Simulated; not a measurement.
A relaxation of cell and atoms of SnGeN₂ (Ima2) from a database of computed structures with the program, at the level PBE. The input holds the cell as the database lists it.

```yaml
crystal:
  lattice:
    - [-2.851606, 3.901889, 2.5748195]
    - [2.851606, -3.901889, 2.5748195]
    - [2.851606, 3.901889, -2.5748195]
  atoms:
    - { symbol: Sn, position: [0.81753, 0.449062, 0.868468] }
    - { symbol: Sn, position: [0.580594, 0.949062, 0.131532] }
    - { symbol: Ge, position: [0.384258, 0.50228, 0.381978] }
    - { symbol: Ge, position: [0.120302, 0.00228, 0.618022] }
    - { symbol: "N", position: [0.040862, 0.145039, 0.395823] }
    - { symbol: "N", position: [0.749216, 0.645039, 0.604177] }
    - { symbol: "N", position: [0.40362, 0.90362, 0.5] }
    - { symbol: "N", position: [0.40362, 0.40362, 0.0] }
kpoints:
  mp_grid: { grid: [6, 6, 6] }
hamiltonian:
  xc: pbe
scf:
  occupations: { method: fermi_dirac, width: 0.02 }
relax:
  f_tol: 0.005
  cell: {}
```

In the abridged output below, numbers in square brackets stand for lines, or ends of lines, that were taken out.
```
Functional definition: PBE
Crystal: 8 atoms, lattice volume = 114.596 Å³
Basis set: ecut = 420 eV, 2249 PW (Γ)
Bands: 46, of which v1, the nominal top of the filled ones, is band 38 counted from 1 (37 counted from 0)
Symmetry: 4 space group operations
Space group: Ima2 (ITA 46)
k-points: 46 of 216 (time reversal used)
preconditioner: auto → Resta (q_TF=auto, 2.548 Å⁻¹)  ε∞=3.4  [insulator: Δε(μ)=0.983 eV  σ=0.020 eV  ℏωp=30.2 eV]
relax step 1: F+E_penalty+E_count = -22173.27416139 eV  max|allowed force component| = 4.990e-2 eV/Å  Δτ_max = 0.0000 Å  P = +0.531 GPa  Ω = 114.596 Å³
--- Relaxed structure (5 steps of the walk, 5 accepted, 1 SCFs on fresh bases) ---
[1]
```

**Question.** Fill in the blanks. They hold the relaxed structure.

**Answer.**
```
[1]
  F+E_penalty+E_count = -22173.27509121 eV   max|allowed force component| = 2.384e-3 eV/Å
  cell:  # Å, volume = 115.0844 Å³
    - [-2.855132, 3.907427, 2.578930]
    - [2.855132, -3.907427, 2.578930]
    - [2.855132, 3.907427, -2.578930]
  atoms:
    - { symbol: Sn, position: [0.816908, 0.448840, 0.868068] }
    - { symbol: Sn, position: [0.580772, 0.948840, 0.131932] }
    - { symbol: Ge, position: [0.384409, 0.502405, 0.382003] }
    - { symbol: Ge, position: [0.120402, 0.002405, 0.617997] }
    - { symbol: N, position: [0.040571, 0.144906, 0.395665] }
    - { symbol: N, position: [0.749241, 0.644906, 0.604335] }
    - { symbol: N, position: [0.403850, 0.903850, 0.500000] }
    - { symbol: N, position: [0.403850, 0.403850, 0.000000] }
```
Only the leading digits can be foreseen; the rest is this run's record.

The walk took 5 steps, besides SCFs solved again on a fresh basis, and changed the volume by +0.4 %. The last SCF, on a fresh basis, lies 0.1 meV an atom below the first. Final cell: it is orthorhombic, Ima2 (No. 46); a = 5.710 Å, b = 7.815 Å, c = 5.158 Å in the conventional setting, 14.39 Å³ an atom. Sn is surrounded by 3 N at 2.28–2.30 Å; Ge is surrounded by 4 N at 1.85–1.93 Å; N is surrounded by 2 Ge at 1.85–1.89 Å and 1 Sn at 2.30 Å; N is surrounded by 2 Ge at 1.93 Å and 2 Sn at 2.28 Å.

Command: `dft run input.yaml --threads 4 --pin off --max-ram 5529MiB --backend cpu --events-out ev --progress --plain --runs-dir out`. It took 27 s on 4 threads of Arm Neoverse V2 (shared host); peak host memory 0.54 GiB.

No spin polarisation and no zero-point or thermal motion.
